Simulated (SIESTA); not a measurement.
NiBi:

```
Bi Ni
1.0
     4.11794    0.00000    0.00000
    -2.05897    3.56624    0.00000
     0.00000    0.00000    5.24381
Bi Ni
2 2
Direct
  0.66667 0.33333 0.75000
  0.33333 0.66667 0.25000
  0.00000 0.00000 0.00000
  0.00000 0.00000 0.50000
```

The cell comes from a database or a generator and needn't be the stable form of this composition.

* Program: SIESTA 5.4.2
* Task: single point
* Functional: PBE
* Potentials or basis: PseudoDojo 0.4 standard (PBE files)
* Basis: DZP (energy shift 0.003 Ry; two zetas on semicore shells)
* Grid cutoff: 800 Ry
* Energy shift: 0.003 Ry
* k mesh: 8 × 8 × 5
* Occupations: fermi-dirac, width 0.05 eV
* Spin: collinear spin, ferromagnetic start
* Starting moments: [0.0, 0.0, 1.0, 1.0] μB

On this cell: pressure 4.3 GPa; largest force under 0.003 eV/Å; net moment 0.00 μB per cell; band gap on the k mesh none (metal or under the smearing width).

The same run follows on a disturbed copy (atoms moved at random, drawn with an rms of 0.05 Å):

```
CELL_PARAMETERS angstrom
4.11794 0.00000 0.00000
-2.05897 3.56624 0.00000
0.00000 0.00000 5.24381
ATOMIC_POSITIONS crystal
Bi 0.67639 0.34083 0.75690
Bi 0.34432 0.66991 0.24725
Ni 0.01749 0.01753 0.99706
Ni 0.00331 0.99455 0.49972
```

Q: What does the disturbed cell give?

A: The energy (extrapolated to zero smearing) moves by +4.2 meV/atom; pressure 4.5 GPa; largest force 0.342 eV/Å; net moment 0.00 μB per cell; band gap on the k mesh none (metal or under the smearing width).

Forces on the atoms (eV/Å):
```
Bi   0.060 -0.029 -0.335
Bi  -0.061  0.090  0.229
Ni  -0.028 -0.215  0.132
Ni   0.029  0.155 -0.027
```

Stress tensor (GPa, compression positive):
```
 4.95  0.17 -0.04
 0.17  5.23  0.03
-0.04  0.03  3.21
```

Caveats: short orbitals over semicore shells can move pressures by several GPa; spin-orbit coupling is left out, which moves the levels of the heavy elements; the basis of atomic orbitals isn't converged, which shifts pressures, moduli and gaps.

Cost: two timed runs behind this (PBE single point; inputs of 4 atoms) needed 4.5 min of wall time each, on one thread of Intel Xeon Platinum 8375C (Ice Lake). Launch command: `siesta < NiBi.fdf > NiBi.out 2>&1`. The hosts were shared, so the times are rough.
